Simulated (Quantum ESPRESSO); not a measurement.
# InP (P6_3mc) in Quantum ESPRESSO: equation of state, part 2 of 2

Quantum ESPRESSO 7.5.

**3. Single point, PBE, 24.70 Å³/atom**

Contents of pw.in:

```
&CONTROL
  calculation = 'scf'
  prefix = 'pwscf'
  outdir = './tmp'
  pseudo_dir = './pseudo'
  tprnfor = .true.
  tstress = .true.
  disk_io = 'nowf'
/
&SYSTEM
  ibrav = 0
  nat = 4
  ntyp = 2
  ecutwfc = 55
  ecutrho = 440
  nbnd = 26
  occupations = 'smearing'
  smearing = 'fd'
  degauss = 0.00367493
/
&ELECTRONS
  conv_thr = 8d-10
  electron_maxstep = 120
  mixing_beta = 0.5
/
ATOMIC_SPECIES
In   114.8180 In.pbe-dn-rrkjus_psl.0.2.2.UPF
P     30.9738 P.pbe-n-rrkjus_psl.1.0.0.UPF
CELL_PARAMETERS angstrom
   4.1117779281    0.0000000000    0.0000000000
  -2.0558889640    3.5609041404    0.0000000000
   0.0000000000    0.0000000000    6.7475464396
ATOMIC_POSITIONS crystal
In     0.3333333333    0.6666666667    0.0001962500
In     0.6666666667    0.3333333333    0.5001962500
P      0.3333333333    0.6666666667    0.3748047500
P      0.6666666667    0.3333333333    0.8748047500
K_POINTS automatic
7 7 4 0 0 0
```

Potentials or basis: SSSP 1.3 efficiency PBE.

Command:

```
$ OMP_NUM_THREADS=1 pw.x -in pw.in > pw.out
```

The run converged. Its results:

| Quantity | Value |
| --- | --- |
| Free energy | -4324.3571 eV |
| Pressure | 4.8 GPa |
| Largest force | 0.012 eV/Å |
| Band gap on the k mesh | 0.89 eV, direct |

Caveat: spin-orbit coupling is left out, which moves the levels of the heavy elements.

**4. Single point, PBE, 25.21 Å³/atom**

pw.in, as its differences from that of step 3:

```diff
@@ -29,5 +29,5 @@
 CELL_PARAMETERS angstrom
-   4.1117779281    0.0000000000    0.0000000000
-  -2.0558889640    3.5609041404    0.0000000000
-   0.0000000000    0.0000000000    6.7475464396
+   4.1401359134    0.0000000000    0.0000000000
+  -2.0700679567    3.5854628761    0.0000000000
+   0.0000000000    0.0000000000    6.7940827132
 ATOMIC_POSITIONS crystal
```

Command:

```
$ OMP_NUM_THREADS=1 pw.x -in pw.in > pw.out
```

The run converged. Its results:

```yaml
Free_energy: -4324.4092 eV
Pressure: 3.2 GPa
Largest_force: 0.006 eV/Å
Band_gap_on_the_k_mesh: 0.77 eV, direct
```

Caveat: spin-orbit coupling is left out, which moves the levels of the heavy elements.

**5. Single point, PBE, 25.73 Å³/atom**

pw.in, as its differences from that of step 4:

```diff
@@ -29,5 +29,5 @@
 CELL_PARAMETERS angstrom
-   4.1401359134    0.0000000000    0.0000000000
-  -2.0700679567    3.5854628761    0.0000000000
-   0.0000000000    0.0000000000    6.7940827132
+   4.1681106533    0.0000000000    0.0000000000
+  -2.0840553266    3.6096897115    0.0000000000
+   0.0000000000    0.0000000000    6.8399900700
 ATOMIC_POSITIONS crystal
```

Command:

```
$ OMP_NUM_THREADS=1 pw.x -in pw.in > pw.out
```

The run converged. Its results:

```yaml
Free_energy: -4324.4417 eV
Pressure: 1.8 GPa
Band_gap_on_the_k_mesh: 0.66 eV, direct
```

Caveat: spin-orbit coupling is left out, which moves the levels of the heavy elements.

**6. Single point, PBE, 26.24 Å³/atom**

pw.in, as its differences from that of step 5:

```diff
@@ -29,5 +29,5 @@
 CELL_PARAMETERS angstrom
-   4.1681106533    0.0000000000    0.0000000000
-  -2.0840553266    3.6096897115    0.0000000000
-   0.0000000000    0.0000000000    6.8399900700
+   4.1957148396    0.0000000000    0.0000000000
+  -2.0978574197    3.6335956381    0.0000000000
+   0.0000000000    0.0000000000    6.8852893376
 ATOMIC_POSITIONS crystal
```

Potentials or basis: SSSP 1.3 efficiency PBE.

Command:

```
$ OMP_NUM_THREADS=1 pw.x -in pw.in > pw.out
```

It converged, with:

| Quantity | Value |
| --- | --- |
| Free energy | -4324.4569 eV |
| Pressure | 0.5 GPa |
| Band gap on the k mesh | 0.54 eV, direct |

Caveat: spin-orbit coupling is left out, which moves the levels of the heavy elements.

**7. Single point, PBE, 26.76 Å³/atom**

pw.in, as its differences from that of step 6:

```diff
@@ -29,5 +29,5 @@
 CELL_PARAMETERS angstrom
-   4.1957148396    0.0000000000    0.0000000000
-  -2.0978574197    3.6335956381    0.0000000000
-   0.0000000000    0.0000000000    6.8852893376
+   4.2229605046    0.0000000000    0.0000000000
+  -2.1114802522    3.6571910761    0.0000000000
+   0.0000000000    0.0000000000    6.9300002615
 ATOMIC_POSITIONS crystal
```

Command:

```
$ OMP_NUM_THREADS=1 pw.x -in pw.in > pw.out
```

Results (log left out):

```
Free energy            : -4324.4564 eV
Pressure               : -0.6 GPa
Largest force          : 0.007 eV/Å
Band gap on the k mesh : 0.43 eV, direct
```

Caveat: spin-orbit coupling is left out, which moves the levels of the heavy elements.

**8. Single point, PBE, 27.27 Å³/atom**

pw.in, as its differences from that of step 7:

```diff
@@ -29,5 +29,5 @@
 CELL_PARAMETERS angstrom
-   4.2229605046    0.0000000000    0.0000000000
-  -2.1114802522    3.6571910761    0.0000000000
-   0.0000000000    0.0000000000    6.9300002615
+   4.2498590674    0.0000000000    0.0000000000
+  -2.1249295336    3.6804859148    0.0000000000
+   0.0000000000    0.0000000000    6.9741415806
 ATOMIC_POSITIONS crystal
```

Command:

```
$ OMP_NUM_THREADS=1 pw.x -in pw.in > pw.out
```

It converged, with:

* Free energy: -4324.4419 eV
* Pressure: -1.7 GPa
* Largest force: 0.010 eV/Å
* Band gap on the k mesh: 0.33 eV, direct

Caveat: spin-orbit coupling is left out, which moves the levels of the heavy elements.

**9. Equation of state, PBE**

Potentials or basis: SSSP 1.3 efficiency PBE.

No new run: the results of the series are fitted here.

Results:

```yaml
Equilibrium_volume: 26.48 Å³/atom
Bulk_modulus_at_fixed_shape_and_positions: 59 GPa
Pressure_derivative_of_the_bulk_modulus: 4.6
```

Energy against volume, from the lowest point:
```tsv
volume (Å³/atom)	energy (meV/atom)
24.184	43.37
24.699	24.93
25.213	11.92
25.728	3.78
26.242	0.00
26.757	0.13
27.272	3.74
```

Caveat: the cell was scaled at fixed shape and fractional positions, which overstates the stiffness of a crystal with free parameters, most of all of layers and chains.
